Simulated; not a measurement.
LiMg under strains and displacements

Level of theory: DFT PBEsol, scalar-relativistic, plane waves, PAW.

Cutoff 420 eV; k points 12×12×12 on the computed 2-atom cell (Γ-centred); Gaussian smearing, width 0.10 eV; no spin polarisation.

Reference cell:

```
CELL_PARAMETERS angstrom
3.37819 0.00000 0.00000
0.00000 3.37819 0.00000
0.00000 0.00000 3.55261
ATOMIC_POSITIONS crystal
Li 0.00000 0.00000 0.00000
Mg 0.50000 0.50000 0.50000
```

Each variant moves atoms of this cell by the vectors given, if any (Å), and then applies a symmetric strain (tensor components, Cartesian axes). The reference cell isn't relaxed at this level. Energies are per atom at zero smearing, counted from the lowest variant. Pressure is positive in compression.

1. strain (xx yy zz yz xz xy, %) 2.58 2.58 -3.42 0.00 0.00 0.00
2. strain (xx yy zz yz xz xy, %) 1.23 1.23 -7.77 0.00 0.00 0.00
3. strain (xx yy zz yz xz xy, %) 1.60 1.60 -4.40 0.00 0.00 0.00
4. strain (xx yy zz yz xz xy, %) -0.60 -0.60 8.40 0.00 0.00 0.00

**Question.** Order the variants by energy, lowest first.

**Answer.** 3 (0.0 meV/atom), 1 (1.9 meV/atom), 2 (3.5 meV/atom), 4 (15.9 meV/atom).

**Question.** Order them by pressure, highest first.

**Answer.** 2 (1.07 GPa), 3 (-0.14 GPa), 1 (-0.86 GPa), 4 (-1.76 GPa).

Cost: 4 timed runs behind this (PBEsol single point; inputs of 2 atoms) took 3 to 6.1 s of wall time each, on one thread (processor not recorded). Launch command: `dft run input.yaml --threads 1 --pin off --max-ram 1331MiB --backend cpu --events-out ev --progress --plain --runs-dir out`. The program was a development build.
